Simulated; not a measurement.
# KCo2Se2: one candidate structure, part 2 of 3

Aim: relax KCo2Se2 from this start, structure listed in a database for this formula (I4/mmm, No. 139), and see where it ends.

DFT PBEsol, scalar-relativistic, plane waves, PAW.

**3. A loose first relaxation**

File input.yaml:

```yaml
crystal:
  lattice:
    - [-1.948806, 1.948806, 6.67027]
    - [1.948806, -1.948806, 6.67027]
    - [1.948806, 1.948806, -6.67027]
  atoms:
    - { symbol: K, position: [0.0, 0.0, 0.0] }
    - { symbol: Co, position: [0.25, 0.75, 0.5], spin: 1.0 }
    - { symbol: Co, position: [0.75, 0.25, 0.5], spin: 1.0 }
    - { symbol: Se, position: [0.349074, 0.349074, 0.0] }
    - { symbol: Se, position: [0.650926, 0.650926, 0.0] }
basis:
  ecutwfc: 420
kpoints:
  mp_grid: { grid: [6, 6, 6] }
hamiltonian:
  xc: pbesol
scf:
  occupations: { method: gaussian, width: 0.1 }
  lower_state_search: "off"
output:
  forces: true
  stress: true
  eigenvalues: true
  populations: true
magnetization:
  spin_polarized: true
relax:
  adjacent_minimum: "off"
  f_tol: 0.04
  max_steps: 70
  cell: { stress_tol: 0.4 }
```

Started as:

```sh
dft run input.yaml --threads 1 --pin off --max-ram 2560MiB --backend cpu --events-out ev --progress --plain --runs-dir out
```

The program printed:

```text
Warning: RAYON_NUM_THREADS=1 ignored (pool sized by the plan → 1); use --threads N
basis.fft_grid_basis auto: the FFT boxes are laid along the combinations [[1, 0, 1], [0, 1, 1], [0, 0, 1]] of the cell's own vectors, 3.898, 3.898 and 7.217 Å long. The dense box has 27×27×50 points. Along the cell's own vectors, as sized, it would have 50×50×50, 3.43 times as many. Of the 16 symmetry operations that the crystal satisfies within crystal.symmetry.tolerance (time reversal apart; of a slab, those that keep its plane) the dense box along the cell's own vectors carries 16, and the one as laid loses 12 of those. basis.fft_grid_basis: typed keeps the cell's own vectors: state it where this run's energies or levels are differenced outside the engine with another run's, or held beside a run that keeps those vectors.
Engine: dft, aarch64-unknown-linux-gnu
Pseudopotentials: kind: paw
Pseudopotential: K, paw, valence charge 9, recommended cutoff 420 eV (normal), K.paw
Pseudopotential: Co, paw, valence charge 17, recommended cutoff 420 eV (normal), Co.paw
Pseudopotential: Se, paw, valence charge 16, recommended cutoff 420 eV (normal), Se.paw
Functional definition: PBEsol
  exchange = pbesol_x
  correlation = pbesol_c
Crystal: 5 atoms, lattice volume = 101.331 Å³
Basis set: ecut = 420 eV, 1971 PW (Γ), FFT grids on a1+a3, a2+a3, a3, exchange–correlation on 54×54×100 points (8 copies of the dense FFT grid, shifted against one another)
Bands: 47, of which v1, the nominal top of the filled ones, is band 38 counted from 1 (37 counted from 0)
Symmetry: 16 space group operations
Space group: I4/mmm (ITA 139), of the structure as read, at distance tolerance 4.7e-5 Å
Magnetic group: BNS 139.531 (UNI 1191), of the structure as read, at distance tolerance 4.7e-5 Å
k-points: 30 of 216
Non-local potential: K, projectors of the file, l = 0: 3, l = 1: 2, l = 2: 2
Non-local potential: Co, projectors of the file, l = 0: 3, l = 1: 2, l = 2: 3, l = 3: 1
Non-local potential: Se, projectors of the file, l = 0: 2, l = 1: 2, l = 2: 3, l = 3: 1
PAW form: soft (Blöchl's): semilocal exchange-correlation on the pseudo side does not see the compensation charge
PAW frozen core: K, regenerated for the run's functional, and the local potential with it (the file was generated under x = pbe(κ = 0.804, μ = 0.2195149727645171), c = pbe(β = 0.06672455060314922))
PAW frozen core: Co, regenerated for the run's functional, and the local potential with it (the file was generated under x = pbe(κ = 0.804, μ = 0.2195149727645171), c = pbe(β = 0.06672455060314922))
PAW frozen core: Se, regenerated for the run's functional, and the local potential with it (the file was generated under x = pbe(κ = 0.804, μ = 0.2195149727645171), c = pbe(β = 0.06672455060314922))
PAW one-centre angular grid: K, 110 points (default); XC on 64 Gauss nodes
PAW one-centre angular grid: Co, 590 points (default); XC on 64 Gauss nodes
PAW one-centre angular grid: Se, 590 points (default); XC on 64 Gauss nodes
Initial density: superposition of atomic densities (chi_scale 0.1, normalization cell, long waves kept (reshape's long-wave potential 0.05 eV rms))
Starting moments: Σ|m| = 2 μB on 2 of 5 sites
Initial wavefunctions: pseudopotential atomic-orbital guess
Functional: x = pbesol(κ = 0.804, μ = 0.12345679012345678), c = pbesol(β = 0.046)
SCF iter   1: F=—  HF=-22560.646844 eV  |F-HF|=—  |Δ(HF+E_count)|=         —  Δρ=1.75e-1 (↑9.16e-2 ↓1.75e-1)  dr2=7.05e1  dr2_m=1.79e0  M=0.527 μB ∫|m|=0.576 μB  β_m=0.30  ethr=3.10e-3  ⟨swp⟩=7.1  Hψ=10707  notcnv=0  defer=16
preconditioner: auto → Kerker (q_TF=auto, 2.595 Å⁻¹)  [metal: Δε(μ)=0.029 eV  Ē_g=10.383 eV  σ=0.100 eV  W_gap=0.16  n_scr=32 (ndim 8)  ℏωp=22.4 eV  f_vac=0.035  D(μ)=3.24/eV (n_scr^D=24)]
spin=Collinear: Kerker preconditioning applied to the charge; magnetization (m = ρ↑ − ρ↓) channel mixes plain (no charge-response kernel on spin).
SCF iter   2: F=—  HF=-22554.729255 eV  |F-HF|=—  |Δ(HF+E_count)|=    5.92e0  Δρ=6.13e-2 (↑5.88e-2 ↓6.13e-2)  dr2=6.93e0  dr2_m=2.91e-2  M=1.544 μB ∫|m|=1.575 μB  β_m=1.00  ethr=3.10e-3  ⟨swp⟩=3.1  Hψ=6751  notcnv=0  defer=194
SCF iter   3: F=—  HF=-22553.438116 eV  |F-HF|=—  |Δ(HF+E_count)|=    1.29e0  Δρ=1.92e-2 (↑1.67e-2 ↓1.92e-2)  dr2=1.81e0  dr2_m=2.30e-2  M=1.701 μB ∫|m|=1.738 μB  β_m=1.00  ethr=3.10e-3  ⟨swp⟩=2.9  Hψ=6028  notcnv=0  defer=180
SCF iter   4: F=—  HF=-22552.823506 eV  |F-HF|=—  |Δ(HF+E_count)|=   6.15e-1  Δρ=7.53e-3 (↑7.53e-3 ↓6.53e-3)  dr2=8.27e-2  dr2_m=2.42e-2  M=1.834 μB ∫|m|=1.880 μB  β_m=1.00  ethr=2.41e-3  ⟨swp⟩=3.0  Hψ=4803  notcnv=0  defer=192
SCF iter   5: F=—  HF=-22552.827535 eV  |F-HF|=—  |Δ(HF+E_count)|=   4.03e-3  Δρ=1.16e-2 (↑7.65e-3 ↓1.16e-2)  dr2=3.30e-1  dr2_m=4.56e-3  M=1.881 μB ∫|m|=1.937 μB  β_m=1.00  ethr=1.10e-4  ⟨swp⟩=2.2  Hψ=5339  notcnv=0  defer=195
SCF iter   6: F=—  HF=-22552.789993 eV  |F-HF|=—  |Δ(HF+E_count)|=   3.75e-2  Δρ=2.68e-3 (↑2.68e-3 ↓2.53e-3)  dr2=8.96e-3  dr2_m=9.96e-4  M=1.908 μB ∫|m|=1.965 μB  β_m=0.30  ethr=1.10e-4  ⟨swp⟩=2.1  Hψ=5727  notcnv=0  defer=191
Mixer restart at iter 6: flushing history
spin-set hold released at iteration 6 (site moments contracting): the magnetisation degrees of freedom join the quasi-Newton model from the next iteration; the mixer history was flushed
SCF iter   7: F=—  HF=-22552.802474 eV  |F-HF|=—  |Δ(HF+E_count)|=   1.25e-2  Δρ=3.51e-3 (↑3.51e-3 ↓1.93e-3)  dr2=1.04e-2  dr2_m=1.96e-3  M=1.929 μB ∫|m|=1.988 μB  β_m=0.65  ethr=1.20e-5  ⟨swp⟩=2.0  Hψ=4654  notcnv=0  defer=191
SCF iter   8: F=—  HF=-22552.822683 eV  |F-HF|=—  |Δ(HF+E_count)|=   2.02e-2  Δρ=4.21e-3 (↑8.65e-4 ↓4.21e-3)  dr2=1.71e-2  dr2_m=3.06e-3  M=1.982 μB ∫|m|=2.050 μB  β_m=0.63  ethr=1.20e-5  ⟨swp⟩=2.0  Hψ=5240  notcnv=0  defer=191
SCF iter   9: F=—  HF=-22552.821417 eV  |F-HF|=—  |Δ(HF+E_count)|=   1.27e-3  Δρ=2.91e-3 (↑2.91e-3 ↓4.54e-4)  dr2=7.79e-3  dr2_m=1.71e-3  M=2.006 μB ∫|m|=2.076 μB  β_m=0.66  ethr=1.20e-5  ⟨swp⟩=2.0  Hψ=5236  notcnv=0  defer=191
SCF iter  10: F=—  HF=-22552.820797 eV  |F-HF|=—  |Δ(HF+E_count)|=   6.20e-4  Δρ=1.40e-3 (↑2.92e-4 ↓1.40e-3)  dr2=1.28e-3  dr2_m=6.04e-4  M=2.022 μB ∫|m|=2.096 μB  β_m=0.83  ethr=1.04e-5  ⟨swp⟩=2.0  Hψ=3219  notcnv=0  defer=191
SCF iter  11: F=—  HF=-22552.821167 eV  |F-HF|=—  |Δ(HF+E_count)|=   3.70e-4  Δρ=1.41e-3 (↑5.45e-4 ↓1.41e-3)  dr2=2.59e-3  dr2_m=1.85e-4  M=2.031 μB ∫|m|=2.107 μB  β_m=0.71  ethr=1.71e-6  ⟨swp⟩=2.9  Hψ=5027  notcnv=0  defer=191
SCF iter  12: F=—  HF=-22552.820805 eV  |F-HF|=—  |Δ(HF+E_count)|=   3.62e-4  Δρ=2.60e-4 (↑7.82e-5 ↓2.60e-4)  dr2=9.05e-5  dr2_m=8.54e-6  M=2.039 μB ∫|m|=2.115 μB  β_m=0.64  ethr=1.71e-6  ⟨swp⟩=2.0  Hψ=3162  notcnv=0  defer=191
SCF iter  13: F=—  HF=-22552.820798 eV  |F-HF|=—  |Δ(HF+E_count)|=   7.16e-6  Δρ=3.70e-5 (↑1.53e-5 ↓3.70e-5)  dr2=5.93e-6  dr2_m=2.18e-7  M=2.041 μB ∫|m|=2.117 μB  β_m=0.75  ethr=1.21e-7  ⟨swp⟩=2.0  Hψ=3439  notcnv=0  defer=191
SCF iter  14: F=—  HF=-22552.820797 eV  |F-HF|=—  |Δ(HF+E_count)|=   6.10e-7  Δρ=3.16e-5 (↑2.87e-5 ↓3.16e-5)  dr2=4.51e-6  dr2_m=3.93e-9  M=2.041 μB ∫|m|=2.118 μB  β_m=0.88  ethr=7.91e-9  ⟨swp⟩=1.5  Hψ=2726  notcnv=0  defer=191
SCF iter  15: F=—  HF=-22552.820797 eV  |F-HF|=—  |Δ(HF+E_count)|=   4.35e-7  Δρ=1.04e-5 (↑1.04e-5 ↓6.10e-6)  dr2=4.94e-7  dr2_m=8.98e-9  M=2.041 μB ∫|m|=2.118 μB  β_m=0.82  ethr=6.01e-9  ⟨swp⟩=1.6  Hψ=2731  notcnv=0  defer=191
iter 16 did not close the SCF: its close was put off until two iterations running show no level that it waits for move by more than its bar (scf_convergence_deferred on its scf_iter line)
SCF iter  16: F=-22552.820796 eV  HF=-22552.820796 eV  |F-HF|=1.93e-8  |Δ(HF+E_count)|=   8.52e-8  Δρ=3.30e-6 (↑3.30e-6 ↓2.88e-6)  dr2=2.99e-8  dr2_m=3.13e-9  M=2.041 μB ∫|m|=2.118 μB  β_m=0.91  ethr=1.33e-10  ⟨swp⟩=9.6  Hψ=12708  notcnv=0
iter 17 did not close the SCF: its close was put off until two iterations running show no level that it waits for move by more than its bar (scf_convergence_deferred on its scf_iter line)
SCF iter  17: F=-22552.820796 eV  HF=-22552.820796 eV  |F-HF|=1.82e-11  |Δ(HF+E_count)|=  9.75e-10  Δρ=1.16e-6 (↑4.20e-7 ↓1.16e-6)  dr2=1.50e-9  dr2_m=3.74e-10  M=2.041 μB ∫|m|=2.118 μB  β_m=0.95  ethr=3.98e-11  ⟨swp⟩=2.8  Hψ=8223  notcnv=0
SCF iter  18: F=-22552.820796 eV  HF=-22552.820796 eV  |F-HF|=1.46e-11  |Δ(HF+E_count)|=  4.26e-10  Δρ=2.01e-7 (↑1.63e-7 ↓2.01e-7)  dr2=2.31e-10  dr2_m=4.64e-12  M=2.041 μB ∫|m|=2.118 μB  ethr=2.00e-12  ⟨swp⟩=1.5  Hψ=7449  notcnv=0
SCF 1 converged in 18 iterations: F = -22552.820796 eV  dr2 = 2.31e-10
relax step   1: F+E_penalty+E_count = -22552.82079646 eV  Δ(F+E_penalty+E_count) = +0.000e0 eV  max|allowed force component| = 5.003e-1 eV/Å  Δτ_max = 0.0000 Å  P = -4.463 GPa  Ω = 101.331 Å³  (18 SCF iters, dr2 threshold 1.00e-7 eV, accepted)
[... 20 lines left out ...]
relax step   2: F+E_penalty+E_count = -22552.90099755 eV  Δ(F+E_penalty+E_count) = -8.020e-2 eV  max|allowed force component| = 2.615e-1 eV/Å  Δτ_max = 0.0172 Å  P = -2.002 GPa  Ω = 96.840 Å³  energy of the carried Pulay correction = +1.211e-3 eV  (11 SCF iters, dr2 threshold 5.00e-7 eV, accepted)
[... 14 lines left out ...]
relax step   3: F+E_penalty+E_count = -22552.91743284 eV  Δ(F+E_penalty+E_count) = -1.644e-2 eV  max|allowed force component| = 5.728e-2 eV/Å  Δτ_max = 0.0021 Å  P = +0.310 GPa  Ω = 93.910 Å³  energy of the carried Pulay correction = +2.031e-3 eV  (8 SCF iters, dr2 threshold 5.00e-7 eV, accepted)
[... 11 lines left out ...]
relax step   4: F+E_penalty+E_count = -22552.91772102 eV  Δ(F+E_penalty+E_count) = -2.882e-4 eV  max|allowed force component| = 8.515e-3 eV/Å  Δτ_max = 0.0026 Å  P = -0.015 GPa  Ω = 94.161 Å³  energy of the carried Pulay correction = +1.960e-3 eV  (6 SCF iters, dr2 threshold 2.05e-7 eV, accepted)
[... 12 lines left out ...]
relax step   5: F+E_penalty+E_count = -22552.91607575 eV  Δ(F+E_penalty+E_count) = +1.645e-3 eV  max|allowed force component| = 8.426e-3 eV/Å  Δτ_max = 0.0000 Å  P = -0.023 GPa  Ω = 94.161 Å³  stress off target by 3.76e-2 GPa  SCF on the basis re-selected at this cell (its energy is not comparable with the rows above)  (6 SCF iters)
basis re-selected at this cell: Δ(F+E_penalty+E_count) = +1.645e-3 eV, ΔP = -0.008 GPa vs the last step (what re-selecting the basis moved, of the pressure what is left beyond the Pulay correction that the steps carried, after the strain that the cell walked since its last selection, with what the two solves' SCF thresholds leave and, on support functions, any second-order correction that the steps lacked; it is no measure of the basis error at this ecutwfc). The dense FFT grid was sized anew with the basis: this SCF ran on 27×27×48 points, the steps before it on 27×27×50, so part of this shift can come from that change (see relax.cell in the input reference). This SCF's stress stands 3.76e-2 GPa from its target on what of the cell is left free (relax.cell.stress_tol is 4.00e-1 GPa) and its largest allowed force component is 8.43e-3 eV/Å (relax.f_tol is 4.00e-2 eV/Å): within both
SCF converged after 6 iterations
Magnetization: 1.7684 μB (38.3842 up, 36.6158 down)
Absolute magnetization: 1.8324 μB (∫|ρ↑−ρ↓|, with the PAW one-centre terms)
Spin contamination: 0.0167 ħ² per cell (⟨S²⟩ above its minimum at these occupations)
Per-site moments (μB) at R_I (Å): [(0.015771892770692516, 1.368688953920155), (0.7844649902998215, 0.9528564283756047), (0.7844649902998214, 0.9528564283756047), (0.032242603754404214, 0.9528564283756047), (0.03224260375440443, 0.9528564283756055)]
Free energy (F): -22552.916076 eV
Harris-Foulkes:  -22552.916076 eV  (|F-HF|=2.00e-9)
Internal energy: -22552.897726 eV  (E = F + TS)
E sigma→0 (E₀):  -22552.906901 eV
Entropy (-TS):   -0.018350 eV (-3.670 meV/atom)
Fermi energy:    11.322817 eV
--- Per-component energies (eV) ---
  E_band       = -1485.982139
  E_kinetic    = 1404.028226
  E_local      = -15570.778556  (includes V_loc(G=0)·N_el)
  E_nonlocal   = -243.116149
  E_hartree    = 7140.146523
  E_xc         = -656.296671
  E_vxc        = -769.984038  (∫ρ·V_xc dr)
  E_paw        = -7473.395349  (= ΣΔE_a)
  E_vpaw       = -586.423443  (= ΣTr[D̂ρ^β])
  E_aug_tail   = -0.001087  (compensation charges beyond the density's cutoff)
  E_ewald      = -7155.986288
  E_core_change = 2.501625  (= ΣΔE_core)
  E_smearing   = -0.018350  (= −TS)
  E_closure    = -0.000000  (closes the sum)
  Σ components = -22552.916076   (vs F -22552.916076, Δ=0.00e0)
--- Forces (eV/Å), atoms counted from 1 ---
  atom   1  K      0.00000000     0.00000000     0.00000000
  atom   2  Co     0.00000000     0.00000000     0.00000000
  atom   3  Co     0.00000000     0.00000000     0.00000000
  atom   4  Se     0.00000000     0.00000000    -0.00842624
  atom   5  Se     0.00000000    -0.00000000     0.00842624
  max |Σ_I F_I| component: 8.67e-19 eV/Å
--- Stress (GPa, compression-positive) ---
       -0.016010       0.000000       0.000000
        0.000000      -0.016010       0.000000
        0.000000       0.000000      -0.037637
  P = ⅓ Tr σ = -0.0232 GPa (-0.232 kbar)
--- Band table (eV; the first three rows and the last of 60) ---
  k-point 0 ↑: bands = ["-83.7116", "-83.6976", "-47.2675", "-47.2675", "-47.1951", "-47.1951", "-47.0405", "-47.0248", "-37.3754", "-37.3738", "-37.3673", "-37.3669", "-37.3577", "-37.3577", "-37.3574", "-37.3574", "-37.3432", "-37.3429", "-19.5304", "-3.9038", "-3.5579", "-3.0342", "-3.0342", "-2.3420", "4.8463", "6.2456", "6.5829", "6.5829", "7.1935", "7.1935", "7.8619", "9.5628", "9.6116", "10.2098", "10.3647", "10.3647", "10.6339", "11.9587", "12.3796", "12.3796", "12.8679", "14.1024", "15.0118", "15.8445", "16.1137", "17.6367", "17.6367"]
[... 3 lines left out ...]
--- Relaxed structure (4 steps of the walk, 4 accepted, 1 SCFs on fresh bases) ---
  F+E_penalty+E_count = -22552.91607575 eV   max|allowed force component| = 8.426e-3 eV/Å   (the final SCF, on the basis selected at the relaxed cell)
  cell:  # Å, volume = 94.1606 Å³
    - [-1.9033742381128005, 1.9033742381128005, 6.497719232524877]
    - [1.9033742381128005, -1.9033742381128005, 6.497719232524877]
    - [1.9033742381128005, 1.9033742381128005, -6.497719232524877]
  atoms:
    - { symbol: K, position: [1.3003397733351178e-20, 1.3003397733351157e-20, -1.8684319019477147e-35] }
    - { symbol: Co, position: [0.25000000000000006, 0.7499999999999999, 0.49999999999999994] }
    - { symbol: Co, position: [0.7499999999999999, 0.25000000000000006, 0.49999999999999994] }
    - { symbol: Se, position: [0.35071523284676914, 0.35071523284676914, 4.7207989094121086e-35] }
    - { symbol: Se, position: [0.6492847671532308, 0.6492847671532308, 1.9228276027318512e-35] }
--- Löwdin populations: 5 sites ---
  site symbol       q [e]    m [muB]
     0      K      8.2873     0.0111
     1     Co     16.5932     0.7723
     2     Co     16.5932     0.7723
     3     Se     16.4165     0.1136
     4     Se     16.4165     0.1136
  spilling = 0.009242 (of n_electrons = 75.000000)
```

It took 1.9 min on 1 thread of Arm Neoverse V1, shared host; peak memory 0.53 GiB.

Relaxation path:

| step | energy from step 1 (eV/cell) | largest force component (eV/Å) | pressure (GPa) | volume (Å³) |
| --- | --- | --- | --- | --- |
| 1 | 0.0000 | 0.5003 | -4.46 | 101.33 |
| 2 | -0.0802 | 0.2615 | -2.00 | 96.84 |
| 3 | -0.0966 | 0.0573 | 0.31 | 93.91 |
| 4 | -0.0969 | 0.0085 | -0.01 | 94.16 |
| 5 | -0.0953 | 0.0084 | -0.02 | 94.16 |

Step 1 is the start. Step 5 repeats the geometry before it on a plane-wave basis chosen anew for that cell, so its energy need not be comparable with the rows above.

Lengths and angles in the start's conventional setting:

|  | before | after | change |
| --- | --- | --- | --- |
| a (Å) | 3.898 | 3.807 | -2.3 % |
| b (Å) | 3.898 | 3.807 | -2.3 % |
| c (Å) | 13.341 | 12.995 | -2.6 % |
| volume (Å³/atom) | 20.27 | 18.83 | -7.1 % |
| shortest distance (Å) | 2.355 | 2.310 | -1.9 % |
| space group (0.01 Å) | I4/mmm | I4/mmm | same |

Forces and stress were held to the start's 16 operations: a distortion of lower symmetry was not tested.

Site by site:

```
atom  moment in the atom's sphere (μB)  Löwdin electrons
  K1                              0.02              8.29
 Co2                              0.78             16.59
 Co3                              0.78             16.59
 Se4                              0.03             16.42
 Se5                              0.03             16.42
```

The Löwdin counts miss 0.69 of the 75 electrons, which the atomic orbitals do not span, so they are no charges.

**4. The relaxation**

File input.yaml:

```yaml
crystal:
  lattice:
    - [-1.9033742381, 1.9033742381, 6.4977192325]
    - [1.9033742381, -1.9033742381, 6.4977192325]
    - [1.9033742381, 1.9033742381, -6.4977192325]
  atoms:
    - { symbol: K, position: [0.0, 0.0, 0.0] }
    - { symbol: Co, position: [0.25, 0.75, 0.5], spin: 0.86 }
    - { symbol: Co, position: [0.75, 0.25, 0.5], spin: 0.86 }
    - { symbol: Se, position: [0.3507152328, 0.3507152328, 0.0] }
    - { symbol: Se, position: [0.6492847672, 0.6492847672, 0.0] }
basis:
  ecutwfc: 420
kpoints:
  mp_grid: { grid: [14, 14, 14] }
hamiltonian:
  xc: pbesol
scf:
  occupations: { method: gaussian, width: 0.1 }
output:
  forces: true
  stress: true
  eigenvalues: true
  populations: true
magnetization:
  spin_polarized: true
relax:
  adjacent_minimum: "off"
  f_tol: 0.01
  max_steps: 80
  cell: { stress_tol: 0.05 }
```

Started as:

```sh
dft run input.yaml --threads 1 --pin off --max-ram 2560MiB --backend cpu --events-out ev --progress --plain --runs-dir out
```

The program printed (excerpt; [...] marks lines left out):

```text
Warning: RAYON_NUM_THREADS=1 ignored (pool sized by the plan → 1); use --threads N
[...]
[... 5 set-up lines as earlier in the session ...]
[...]
Crystal: 5 atoms, lattice volume = 94.161 Å³
[...]
    - { symbol: Co, position: [0.75, 0.24999999999999997, 0.49999999999999994] }
    - { symbol: Se, position: [0.3507152328, 0.3507152328, 0.0] }
    - { symbol: Se, position: [0.6492847672, 0.6492847672, 0.0] }
--- Löwdin populations: 5 sites ---
  site symbol       q [e]    m [muB]
     0      K      8.2875     0.0130
     1     Co     16.5934     0.7770
     2     Co     16.5934     0.7770
     3     Se     16.4161     0.1162
     4     Se     16.4161     0.1162
  spilling = 0.009247 (of n_electrons = 75.000000)
```

Run time: 6.3 min. Hardware: 1 thread of Arm Neoverse V1, shared host; peak memory 1.5 GiB.

The steps of the relaxation:

```
step  E - E(step 1) (eV/cell)  largest force component (eV/Å)  pressure (GPa)  volume (Å³)
   1                   0.0000                          0.0003           -0.01        94.16
   2                   0.0000                          0.0003           -0.01        94.16
```

Step 1 is the start. Step 2 repeats the geometry before it on a plane-wave basis chosen anew for that cell, so its energy need not be comparable with the rows above.

Lengths and angles in the start's conventional setting:

|  | before | after | change |
| --- | --- | --- | --- |
| a (Å) | 3.807 | 3.807 | 0.0 % |
| b (Å) | 3.807 | 3.807 | 0.0 % |
| c (Å) | 12.995 | 12.995 | 0.0 % |
| volume (Å³/atom) | 18.83 | 18.83 | 0.0 % |
| shortest distance (Å) | 2.310 | 2.310 | 0.0 % |
| space group (0.01 Å) | I4/mmm | I4/mmm | same |

The run keeps the 16 symmetry operations of the start, so it could not have lowered the symmetry.

Per atom:

```
atom  moment in the atom's sphere (μB)  Löwdin electrons
  K1                              0.02              8.29
 Co2                              0.79             16.59
 Co3                              0.79             16.59
 Se4                              0.03             16.42
 Se5                              0.03             16.42
```

The Löwdin counts miss 0.69 of the 75 electrons, which the atomic orbitals do not span, so they are no charges.

(Continued in part 3 of 3.)
